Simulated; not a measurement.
Sensitivity of the gradients in VPO5 to the input

This input was run with an electronic-structure code:

```yaml
crystal:
  lattice:
    - [6.0249940705, 0.0, 0.0]
    - [0.0, 6.0249940705, 0.0]
    - [0.0, 0.0, 4.3108496]
  atoms:
    - { symbol: V, position: [0.0, 0.5, 0.20779974] }
    - { symbol: V, position: [0.5, 0.0, 0.79220026] }
    - { symbol: P, position: [0.5, 0.5, 0.5] }
    - { symbol: P, position: [0.0, 0.0, 0.5] }
    - { symbol: O, position: [0.45035946, 0.30034549, 0.70629468] }
    - { symbol: O, position: [0.69965451, 0.45035946, 0.29370532] }
    - { symbol: O, position: [0.0, 0.5, 0.83736945] }
    - { symbol: O, position: [0.30034549, 0.54964054, 0.29370532] }
    - { symbol: O, position: [0.54964054, 0.69965451, 0.70629468] }
    - { symbol: O, position: [0.95035946, 0.80034549, 0.29370532] }
    - { symbol: O, position: [0.19965451, 0.95035946, 0.70629468] }
    - { symbol: O, position: [0.5, 0.0, 0.16263055] }
    - { symbol: O, position: [0.80034549, 0.04964054, 0.70629468] }
    - { symbol: O, position: [0.04964054, 0.19965451, 0.29370532] }
  symmetry: { detect: false }
kpoints:
  mp_grid: { grid: [4, 4, 5] }
scf:
  occupations: { method: fermi_dirac, width: 0.02 }
hamiltonian:
  xc: pbe
  pseudopotentials: { kind: paw, frozen_core: stored }
  hubbard: { sites: [{ species: V, l: d, u_eff: 5.0 }], double_counting: fll }
output:
  forces: true
  stress: true
  populations: true
  efg: { quadrupole_moments_barn: { V: -0.052, O: -0.02558 } }
```

```sh
dft run input.yaml --threads 1 --pin off --max-ram 3072MiB --backend cpu --events-out ev --progress --plain --runs-dir out
```

It converged. Of its output the block on the nuclei alone is shown, without the SCF iterations, energies, forces and stress (one atom of each set):

```
--- PAW observables at the nuclei: V_zz in 10²¹ V/m², potentials from the cell's mean, atoms counted from 1 ---
  atom   1  V  V_zz =    -0.425049   η = 0.0000   by run symmetry: not_imposed   C_q = +0.5344 MHz
            electrostatic potential = -2684.620701 V   contact ρ = none
  atom   3  P  V_zz =    +0.921921   η = 0.0000   by run symmetry: not_imposed
            electrostatic potential = -1489.553953 V   contact ρ = none
  atom   5  O  V_zz =   +10.691121   η = 0.1690   by run symmetry: not_imposed   C_q = -6.6127 MHz
            electrostatic potential = -621.141780 V   contact ρ = none
  atom   7  O  V_zz =    +1.505645   η = 0.0000   by run symmetry: not_imposed   C_q = -0.9313 MHz
            electrostatic potential = -620.819903 V   contact ρ = none
```

Task: Can these gradients be trusted, and how do they compare with a run on standard settings?

Result: As results of these settings, within the limits told below. Against the standard input the change is `hamiltonian.hubbard`: not typed → {sites: [{species: V, l: d, u_eff: 5.0}], double_counting: fll}; `crystal.symmetry`: not typed → {detect: false}. A site carries the number of its first atom; V_zz in 10²¹ V/m².

```json
{"site": "V", "atom": "1", "V_zz standard": "0.88", "η standard": "0.00", "V_zz here": "-0.43", "η here": "0.00"}
{"site": "P", "atom": "3", "V_zz standard": "0.92", "η standard": "0.00", "V_zz here": "0.92", "η here": "0.00"}
{"site": "O5", "atom": "5", "V_zz standard": "10.40", "η standard": "0.10", "V_zz here": "10.69", "η here": "0.17"}
{"site": "O7", "atom": "7", "V_zz standard": "0.49", "η standard": "0.00", "V_zz here": "1.51", "η here": "0.00"}
```

The largest change of V_zz is on V, from 0.88 to -0.43. Small gradients that grow severalfold: O7 (0.49 to 1.51). In per cent, |V_zz| changes by 0 on P, +3 on O (all sites that start above 0.5, bar those whose gradient vanishes or changes sign or whose main axis turns by over 40°). V_zz changes sign on V (same axis). SCF iterations: 9 and 13.

On the reference run: At this cell the PBE pressure is 6 GPa, so with PBE the cell would grow if it were relaxed. The entry's cell may itself be off. The largest force is 0.7 eV/Å, so the atoms aren't at the calculated equilibrium and relaxing them would move these values.

Of two timed runs behind this (inputs of 14 atoms), the shorter needed 9.9 s of wall time and the longer 45 s, on one thread of Intel Xeon 6975P-C (Granite Rapids). The hosts were shared, and the program was a development build.
